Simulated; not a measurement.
Structures of Sr3SnO: which is lowest?

Plane-wave DFT with scalar-relativistic PAW potentials, cutoff 420 eV, Γ-centred meshes chosen by cell and gap, Gaussian smearing with energies taken to zero width. Every cell was relaxed (cell and atoms) in a run of its own, within the symmetry of its start. Functional: PBE.

Relaxed structures (starts from databases or built by putting these elements on another compound's sites):
A. P6_3/mmc, 10 atoms in the computed cell, a = 7.326 Å, c = 6.125 Å; sites (symmetry × multiplicity) Sr mm2 × 6, Sn -6m2 × 2, O -3m. × 2; start: built
B. R-3c, 10 atoms in the computed cell, a = 7.574 Å, c = 24.833 Å; sites (symmetry × multiplicity) Sr .2 × 18, Sn -3. × 6, O 32 × 6; start: built
C. Pm-3m, 5 atoms in the computed cell, a = 5.174 Å; sites (symmetry × multiplicity) Sr 4/mm.m × 3, Sn m-3m × 1, O m-3m × 1; start: database

Q: Rank them by energy. Could pressure change the order?

A:
| structure | group | E − E(lowest) (meV/atom) | V (Å³/atom) | gap on mesh (eV) |
| --- | --- | --- | --- | --- |
| C | Pm-3m | 0.0 | 27.70 | 0.00 |
| A | P6_3/mmc | 32 | 28.47 | 0.67 |
| B | R-3c | 255 | 41.12 | 0.00 |

C is lowest, 32 meV/atom under A. The lowest is also the densest of these, so pressure wouldn't bring one of the others in at first order. Other structures may lie lower than all of these, and vibrations aren't counted.

Run times: 3 timed runs behind this (PBE cell relaxation; inputs of 5 to 10 atoms) took 12 to 69 s of wall time each, on one thread of AMD EPYC 9R45 (Zen 5). Launch command: `dft run input.yaml --threads 1 --pin off --max-ram 2560MiB --backend cpu --events-out ev --progress --plain --runs-dir out`. The hosts were shared, so the times are rough. The program was a development build.
